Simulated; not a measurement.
A first try at an SCF with some post-processing of As, space group Pm-3m, using the program through its Python package.

`survey.py`
```python
"""Electronic structure of As, looked at from several sides."""

from pathlib import Path
import itertools

import dft
import numpy as np
from pymatgen.core import Structure

material = (
    dft.Lattice.cubic(2.703682)
    .space_group(221)
    .atom("As", [0.5, 0.5, 0.5])
)

calculation = (
    material
    .functional("PBEsol")
    .occupations("Marzari-Vanderbilt", width=0.05)  # smearing steadies the SCF of a metal
    .kpoints(spacing=0.26)
    .basis(550)  # cutoff of the orbital basis
    .compute(band_table=True, populations=True, density=True)
)
planned = calculation.session().plan(threads=1)
facts = planned.describe()
print("plan:", facts["n_bands"], "bands,", len(facts["kpoints_frac"]), "k-points, plane waves", facts["n_pw_range"], "grid", facts["fft_dense"])
res = planned.execute()
r = res.report

energy = r["free_energy_ev"]
print("As: {:.6f} eV = {:.6f} Ry = {:.6f} Ha".format(energy, energy / 13.605693, energy / 27.211386))
print("Fermi level {:.4f} eV, {} k-points, {} symmetry operations".format(r["fermi_energy_ev"], r["n_kpoints"], r["n_symmetry_ops"]))

final = Structure(res.lattice.cell_ang, [s.symbol for s in res.lattice.sites], [s.position_frac for s in res.lattice.sites])
# count neighbours out to a fixed multiple of the shortest distance
for index, (site, neighbours) in enumerate(zip(final, final.get_all_neighbors(5.5))):
    first = min(n.nn_distance for n in neighbours)
    shell = [n for n in neighbours if n.nn_distance < 1.2 * first]
    mean = sum(n.nn_distance for n in shell) / len(shell)
    print(f"atom {index} {site.specie.symbol}: {len(shell)} neighbours within 1.2 of the shortest distance, mean {mean:.3f} A")

table = np.array(r["eigenvalues_ev"]) - r["fermi_energy_ev"]
filling = np.array(r["occupations"])
weights = np.tile(r["kweights"], len(table) // len(r["kweights"]))
print("band   lowest  highest (eV from E_F)  electrons")
for band in range(table.shape[1]):
    if table[:, band].max() > -12:
        print(f"{band + 1:4d} {table[:, band].min():8.3f} {table[:, band].max():8.3f} {weights @ filling[:, band]:18.4f}")
print("electrons counted from the table:", round(float(weights @ filling.sum(axis=1)), 5))

files = Path(res.write_results("tables"))
print((files / "populations.tsv").read_text())

# valence electrons inside a sphere about each atom
rho = res.density()
total = sum(channel.density_e_per_ang3 for channel in rho.channels[:2])
grid_cell = np.asarray(rho.fft_grid_basis) @ res.lattice.cell_ang
mesh = np.stack(np.meshgrid(*[np.arange(n) / n for n in rho.dims], indexing="ij"), axis=-1)
for site in res.lattice.sites:
    offset = mesh - site.position_ang @ np.linalg.inv(grid_cell)
    offset -= offset.round()
    distance = np.min([np.linalg.norm((offset + shift) @ grid_cell, axis=-1) for shift in itertools.product((-1, 0, 1), repeat=3)], axis=0)
    inside = [total[distance < radius].sum() * rho.cell_volume_ang3 / total.size for radius in (0.8, 1.0, 1.2)]
    print(site.symbol, "electrons within 0.8, 1.0, 1.2 A:", np.round(inside, 2))
```

```console
$ python survey.py
Traceback (most recent call last):
  File "survey.py", line 18, in <module>
    .functional("PBEsol")
     ^^^^^^^^^^
AttributeError: 'Crystal' object has no attribute 'functional'
$ echo $?
1
```

Find the fault and give the corrected script.

The fault: settings are called on the crystal, without .calculation(). The correction:

```diff
--- before
+++ after
@@ -16,3 +16,3 @@
 calculation = (
-    material
+    material.calculation()
     .functional("PBEsol")
```

The mended script runs so:

```console
$ python survey.py
plan: 12 bands, 35 k-points, plane waves [569, 588] grid [24, 24, 24]
As: -4812.945903 eV = -353.745002 Ry = -176.872501 Ha
Fermi level 11.8011 eV, 35 k-points, 48 symmetry operations
atom 0 As: 6 neighbours within 1.2 of the shortest distance, mean 2.704 A
band   lowest  highest (eV from E_F)  electrons
   6  -15.240   -6.038             2.0000
   7   -6.881    3.894             1.9259
   8   -4.236    6.087             1.0222
   9   -1.599    6.822             0.0519
  10    3.627   12.365             0.0000
  11    6.044   15.793             0.0000
  12    6.044   17.975             0.0000
electrons counted from the table: 15.0
# site	symbol	l	j	q
# orbitals = lowdin
# n_electrons = 15.000000
# spilling = 0.002661
0	As	0_4S	-	1.789081
0	As	1_4P	-	3.171878
0	As	2_3D	-	9.999130

As electrons within 0.8, 1.0, 1.2 A: [10.64 11.93 13.01]
```

Notes:
- Absolute energies stand on the zero of these potentials, so only differences at equal settings mean something. A total without «per atom» is that of the cell as typed.
- For a metal this k-point mesh is coarse: on a finer one energies can move by several to tens of meV an atom and pressures by half a GPa or more, differences at one mesh by less.
- An absolute Fermi energy rests on an arbitrary zero of the periodic potential and has no direct meaning.
- The fields are valence quantities on the plane-wave grid; their values near the nuclei depend on the potentials.
- This isn't the structure that As takes at ambient conditions.
- Levels are Kohn-Sham eigenvalues on this mesh, without spin-orbit coupling.
- Run time: 1.8 s on 1 thread of Arm Neoverse V1, with other jobs on the host, peak memory 0.35 GiB.
